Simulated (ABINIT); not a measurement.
A run of ABINIT 10.8.3 (patched build):

File run.abi:

```
# Datasets: one volume each
ndtset 7
getwfk -1
scalecart1 3*0.9795861087
scalecart2 3*0.9864848297
scalecart3 3*0.9932883884
scalecart4 3*1.0000000000
scalecart5 3*1.0066227096
scalecart6 3*1.0131594038
scalecart7 3*1.0196128224

# Pseudopotentials
pp_dirpath "./"
pseudos "Ru.GGA_PBE-JTH.xml, Nb.GGA_PBE-JTH.xml"

# Structure
acell 3*1.0 Angstrom
rprim
     3.1840000000     0.0000000000     0.0000000000
     0.0000000000     3.1840000000     0.0000000000
     0.0000000000     0.0000000000     3.1840000000
ntypat 2
znucl 44 41
natom 2
typat 1 2
xred
     0.5000000000     0.5000000000     0.5000000000
     0.0000000000     0.0000000000     0.0000000000

# Plane-wave basis
ecut 19.0
pawecutdg 38.0

# k points
kptopt 1
ngkpt 8 8 8
nshiftk 1
shiftk 0.0 0.0 0.0

# Exchange and correlation
ixc -497498
usekden 1
pawxcdev 0

# Bands and occupations
nband 19
occopt 3
tsmear 0.05 eV

# SCF cycle
nstep 100
tolvrs 1.0e-7

# Output
iomode 3
prtwf 1
prtden 0
prteig 0
prtebands 0
enunit 2
```

Potentials or basis: JTH PAW PBE v2.0.

Run with:

```bash
$ abinit run.abi > log 2>&1
```

Hardware: 1 thread of Arm Neoverse V1, with other jobs on the host.

Task: How long does it take, and how much memory?

Result: It took 6.8 min on 1 thread of Arm Neoverse V1, with other jobs on the host, peak memory 0.16 GiB. Counts: scf iterations 75, mpi ranks 1, k points 35, bands 19, plane waves 820.
